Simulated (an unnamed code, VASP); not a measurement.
## Fe in VASP and in the unnamed code

The input INCAR:

```
SYSTEM = Fe
PREC = Accurate
ENCUT = 600
EDIFF = 1E-6
ISMEAR = -1
SIGMA = 0.05
LREAL = .False.
LASPH = .True.
NELM = 150
ALGO = Normal
ISIF = 3
LWAVE = .False.
LCHARG = .False.
ISPIN = 2
MAGMOM = 3
LORBIT = 11
LMAXMIX = 4
GGA = RE
IBRION = 2
NSW = 80
EDIFFG = -0.005
```

Contents of KPOINTS:

```
Automatic mesh
0
Gamma
  13 13 13
  0 0 0
```

The input POSCAR:

```
Fe
1.0
   -1.4430000000      1.4430000000      1.4430000000
    1.4430000000     -1.4430000000      1.4430000000
    1.4430000000      1.4430000000     -1.4430000000
Fe
1
Direct
    0.0000000000      0.0000000000      0.0000000000
```

Contents of input.yaml:

```yaml
crystal:
  lattice:
    - [-1.443, 1.443, 1.443]
    - [1.443, -1.443, 1.443]
    - [1.443, 1.443, -1.443]
  atoms:
    - { symbol: Fe, position: [0.0, 0.0, 0.0], spin: 3.0 }
kpoints:
  mp_grid: { grid: [13, 13, 13] }
scf:
  occupations: { method: fermi_dirac, width: 0.05 }
hamiltonian:
  xc: revpbe
  pseudopotentials: { kind: all_electron, lapw: { basis_error: 0.001 } }
magnetization:
  spin_polarized: true
output:
  forces: true
  stress: true
relax:
  f_tol: 0.005
  max_steps: 60
  cell: {}
```

Alike in both runs: task relaxation of cell and atoms; functional revPBE; k mesh 13 × 13 × 13; occupations fermi-dirac, width 0.05 eV; collinear spin.

```csv
,VASP,unnamed code
version,VASP 6.6.1,unnamed code
potentials or method,"VASP PAW PBE potentials, release 64 (Fe)","all-electron LAPW, scalar-relativistic"
plane-wave cutoff (eV),600,see its input
```

|  | VASP | unnamed code | unnamed code less VASP |
| --- | --- | --- | --- |
| net moment per atom (μB) | 2.20 | 2.16 | -0.036 |
| size of the moment on the site where the two differ most (μB) | 2.20 | 2.23 | +0.025 |
| relaxed volume (Å³/atom) | 11.58 | 11.56 | -0.025 |
| relaxed cell length with the largest relative difference (Å) | 2.469 | 2.467 | -0.0017 |
| energy change over the relaxation (meV/atom) | -7 | -8 | -1.7 |

Site moments also hang on the region over which each program counts them. The unnamed code ran all-electron here, so the differences hold the error of VASP's frozen core and of both bases.

Caveats: the PAW data sets were made with another functional, which shifts forces and pressure a little (VASP).

Time and hardware:

|  | VASP | unnamed code |
| --- | --- | --- |
| wall time | not given | 9.3 s |
| run on | 1 core | 2 threads |
| processor | AMD EPYC 9R45 (Zen 5) | AMD EPYC 9R45 (Zen 5) |
| launch command | `mpirun -np 1 vasp_std > vasp.out` | `dft run input.yaml --threads 2 --pin off --max-ram 6144MiB --backend cpu --events-out ev --progress --plain --runs-dir out` |

Each time is that of a single run on a host shared with other jobs, which can slow it. The unnamed code's time covers its whole relaxation, of 5 steps. The unnamed code was a development build.
